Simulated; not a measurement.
## Energies and gaps of 2 cells of SrC2

2 cells of SrC2 were relaxed with r2SCAN. Calculated for a static, non-magnetic cell.

- database C2/c (6 atoms): space group C2/c (No. 15), monoclinic; a = 7.042 Å, b = 4.450 Å, c = 7.723 Å, β = 107.2° in the conventional setting, 19.26 Å³ an atom. Sr is surrounded by 8 C at 2.76–2.99 Å; C is surrounded by 1 C at 1.25 Å and 4 Sr at 2.76–2.99 Å.
- database I4/mmm (3 atoms): it is tetragonal, I4/mmm (No. 139); a = 4.101 Å, c = 6.806 Å in the conventional setting, 19.08 Å³ an atom. Sr has 10 C at 2.78–2.97 Å; C has 1 C at 1.25 Å and 5 Sr at 2.78–2.97 Å.

Energies are counted from the lowest cell, each relaxed with the functional named (k spacing about 0.3 1/Å); gaps are on the r2SCAN cells (d direct, i indirect).
```tsv
structure	space group	volume (Å³/atom)	E, r2SCAN (meV/atom)	E, PBEsol (meV/atom)	E, LDA (meV/atom)	E, PBE (meV/atom)	gap, PBE (eV)	gap, r2SCAN (eV)	gap, HSE06 (eV)	gap, PBE0 (eV)
database C2/c (6 atoms)	C2/c	19.26	0	0	0	0	2.20 i (Γ–C (0.60) → Y₂)	2.53 i (Γ–C (0.58) → Y₂)	3.48 i (Γ–C (0.58) → Y₂)	4.22 i (Γ–C (0.58) → Y₂)
database I4/mmm (3 atoms)	I4/mmm	19.08	4	7	9	9	1.68 i (Γ–M (0.80) → X)	2.00 i (Γ–M (0.78) → X)	2.95 i (Γ–M (0.78) → X)	3.69 i (Γ–M (0.78) → X)
```

Among these cells the lowest with r2SCAN is database C2/c (6 atoms), 4 meV an atom below the next, database I4/mmm (3 atoms). Other structures, not computed here, could lie lower. PBEsol, LDA, PBE agree on the lowest cell.

Against database C2/c (6 atoms) (HSE06 gap 3.48 eV): database I4/mmm (3 atoms) -0.53 eV at -0.9 % volume.

Spin-orbit coupling is left out.

Where an edge lies off the special points, it is a point of the mesh or the k point where a search put PBE's edge or least direct gap, reused for the other functionals, whose own edges may lie a little apart.

The meshes of the hybrids are coarse, so their gaps aren't converged to the digits shown.

Run times: 21 timed runs behind this (inputs of 3 to 6 atoms) needed 2.1 to 68 s of wall time each (median 19 s), on 2 to 4 threads of various Arm Neoverse processors. Of these: PBE band structure (3 runs), 2.1 to 5.8 s each; r2SCAN single point (2 runs), 4.8 to 11 s each; PBEsol relaxation (2 runs), 8.3 to 21 s each; PBE relaxation (2 runs), 12 to 19 s each; PBE0 single point (2 runs), 37 to 56 s each; HSE06 single point (2 runs), 38 to 55 s each. The times give a sense of scale, and aren't a controlled comparison. The hosts were shared, and the program was a development build.
